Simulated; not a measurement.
A 2-atom cell of BN (Fmm2) from a materials database, relaxed with r2SCAN+rVV10, was run under altered settings. All numbers are computed, without spin polarisation but where a row says otherwise.

```
B N
1.0
     0.00000    3.29286    2.16328
     1.25096    0.00000    2.16328
     1.25096    3.29286    0.00000
B N
1 1
Cartesian
  1.2510 3.2929 0.0005
  1.2510 3.2929 2.8840
```

The base run's other keys:
```yaml
kpoints:
  mp_grid: { grid: [8, 8, 8] }
hamiltonian:
  xc: pbesol
scf:
  occupations: { method: fixed }
  n_extra_bands: 4
```

It takes 6 iterations with 337 plane waves at 420 eV and 95 k points, and leaves a mean stress of +1.67 GPa. The gap over this mesh is 3.369 eV. It ran on 4 threads of Arm Neoverse N1 (shared host).

Outcomes, with energy and stress as changes against the base:
```
                               setting            outcome  ΔF (meV/atom)  Δ mean stress (GPa)  gap on the mesh (eV)  iterations  wall time
                      basis.xc_grid: 3          converged            0.0                 0.00                 3.369           6      1.1 s
                 scf.n_extra_bands: 24          converged            0.0                 0.00                 3.369           6      1.7 s
                    basis.ecutwfc: 200  converged, warned          +2239               +11.40                 3.097           7     0.65 s
           scf.eigensolver.kind: dense          converged            0.0                 0.00                 3.369           6       13 s
             scf.occupations: cold 0.2          converged            0.0                 0.00                 3.370           5     0.93 s
scf.occupations: methfessel_paxton 0.2          converged            0.0                 0.00                 3.370           5     0.92 s
                    scf.mixing.ndim: 1          converged            0.0                 0.00                 3.369          12      1.3 s
                    basis.ecutwfc: 350  converged, warned            +32                +0.03                 3.365           6     0.83 s
          hamiltonian.dispersion: d3bj          converged           -102                -1.85                 3.369           6     0.98 s
                    basis.ecutwfc: 750          converged           -3.4                +0.01                 3.370           6      1.6 s
            scf.occupations: cold 0.05          converged            0.0                 0.00                 3.370           5     0.93 s
    scf.convergence.dr2_threshold: 1.0  converged, warned            0.0                  0.0                 3.369           6        1 s
                       scf.max_iter: 2      not converged              –                    –                     –           2     0.74 s
```
A dash marks a value that wasn't obtained or can't be compared. Stress is positive in compression. The base took 0.97 s.

- basis.ecutwfc: 200. 109 plane waves in place of 337. The free energy moves by +2239 meV an atom, the mean stress by +11.40 GPa and the gap on the mesh by -0.273 eV (to 3.097). The basis is too small: these are errors of the cutoff. Warned: cutoff below recommended.
- basis.ecutwfc: 350. 263 plane waves in place of 337. The free energy moves by +32 meV an atom, the mean stress by +0.03 GPa and the gap on the mesh by -0.004 eV (to 3.365). The basis is too small: these are errors of the cutoff. Warned: cutoff below recommended.
- hamiltonian.dispersion: d3bj. The free energy moves by -102 meV an atom, the mean stress by -1.85 GPa and the gap on the mesh by 0.000 eV (to 3.369). A pairwise correction adds to energy, forces and stress after the SCF and leaves the bands alone.
- basis.ecutwfc: 750. 843 plane waves in place of 337. The free energy moves by -3.4 meV an atom, the mean stress by +0.01 GPa and the gap on the mesh by +0.001 eV (to 3.370). The base cutoff was converged to that degree.
- scf.convergence.dr2_threshold: 1.0. It converges in 6 iterations, as the base does. Even so loose a threshold leaves the results unchanged here, which can't be counted on. Warned: force scf threshold loose, stress scf threshold loose.
- scf.max_iter: 2. The calculation stopped without meeting its thresholds. It stopped after 2 iterations; the base needs 6. Nothing that it printed is a property of the solid. Error: did not converge after 2 iterations: dr2 = 1.19e-3 (threshold 1.00e-7), under the density mixer `msr1`, which `scf.mixing.algorithm: auto` chose by the deck's other keys (type `scf.mixing.algorithm: msr1` to keep it) […]

Within 1 meV an atom, 0.1 GPa and 0.005 eV of the base stay: basis.xc_grid: 3; scf.n_extra_bands: 24; scf.eigensolver.kind: dense; scf.occupations: cold 0.2; scf.occupations: methfessel_paxton 0.2; scf.mixing.ndim: 1; scf.occupations: cold 0.05; scf.convergence.dr2_threshold: 1.0.
